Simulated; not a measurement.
Polymorphs of Ti6O

The calculation used DFT PBE, scalar-relativistic, plane waves, PAW. All cells share a 420 eV cutoff and Γ-centred k meshes spaced at most about 0.3 Å⁻¹ (about 0.25 or finer for metals, 2π included). No spin polarisation.

Formation energies are uncorrected and refer to the elements' standard structures at the same level (O₂ as a molecule).

These are static total energies at zero pressure. Larger cells and other orderings weren't all tried, so the list isn't exhaustive. A magnetic state wasn't ruled out in cells without spin, among them P-31c, P-31m, Pm-3m.

Invented guesses and database cells were relaxed alike, and ends that match in structure were merged. ΔE counts from the first row. Coordination counts Ti atoms around O (those within 1.25 times the shortest such distance or 1.15 times the sum of covalent radii, 1.27 where that leaves under three; the shortest distance is added where it exceeds 1.18 times the sum of covalent radii). The ends were matched against large subsets of the Crystallography Open Database and the Materials Project, so a missing match doesn't prove that a structure is unreported.

```tsv
#	reached from	type and space group	atoms	Å³/atom	coordination	ΔE (meV/atom)	gap on mesh (eV)	in databases	checks
1	a cell as deposited in COD	P-31c (No. 163)	14	15.4	O 6	0	0.00	COD	-
2	a cell as deposited in COD	P-31m (No. 162)	7	15.4	O 6	12	0.00	COD	no imaginary mode at Γ (other wave vectors untested)
3	random cell	Im-3m (No. 229)	7	15.8	O 6	733	0.00	no match	-
4	random cell	Fm-3m (No. 225)	7	18.5	O 6	832	0.00	no match	-
5	random cell	P6/mmm (No. 191)	7	16.1	O 12 from 2.8 Å	1390	0.00	no match	-
6	anti-CaB6 type (Pm-3m)	Pm-3m (No. 221)	7	28.1	O 24 from 4.2 Å	3295	0.00	no match	-
```

The lowest: Space group P-31c (No. 163), trigonal, a = 5.115 Å, c = 9.488 Å. Ti is surrounded by 1 O at 2.09 Å and 12 Ti at 2.83–3.03 Å; O has 6 Ti at 2.09 Å. Its energy over the elements is −0.82 eV/atom. It is a structure that the Crystallography Open Database (COD) lists. Another listed form, in P-31m, lies only 12 meV/atom higher, within the functional's error.

```cif
data_structure
_symmetry_space_group_name_H-M 'P-31c'
_symmetry_Int_Tables_number 163
_cell_length_a 5.1151
_cell_length_b 5.1151
_cell_length_c 9.4877
_cell_angle_alpha 90.000
_cell_angle_beta 90.000
_cell_angle_gamma 120.000
_cell_volume 214.98
loop_
_atom_site_label
_atom_site_type_symbol
_atom_site_symmetry_multiplicity
_atom_site_Wyckoff_symbol
_atom_site_fract_x
_atom_site_fract_y
_atom_site_fract_z
_atom_site_occupancy
Ti1 Ti 12 i 0.66819 0.66382 0.38089 1
O1 O 2 d 0.66667 0.33333 0.25000 1
```

The second: Space group P-31m (No. 162), trigonal, a = 5.114 Å, c = 4.749 Å. Ti is surrounded by 1 O at 2.10 Å and 12 Ti at 2.84–3.01 Å; around O lie 6 Ti at 2.10 Å. Counting Ti atoms around O, the first and the second both have O 6. Shaken at random and relaxed again, row 2 came back. Shaken at random and relaxed again, row 3 came back. Cells without such a test can be saddle points. Some candidate types were left out of the draw beforehand, so a known form may be missing.
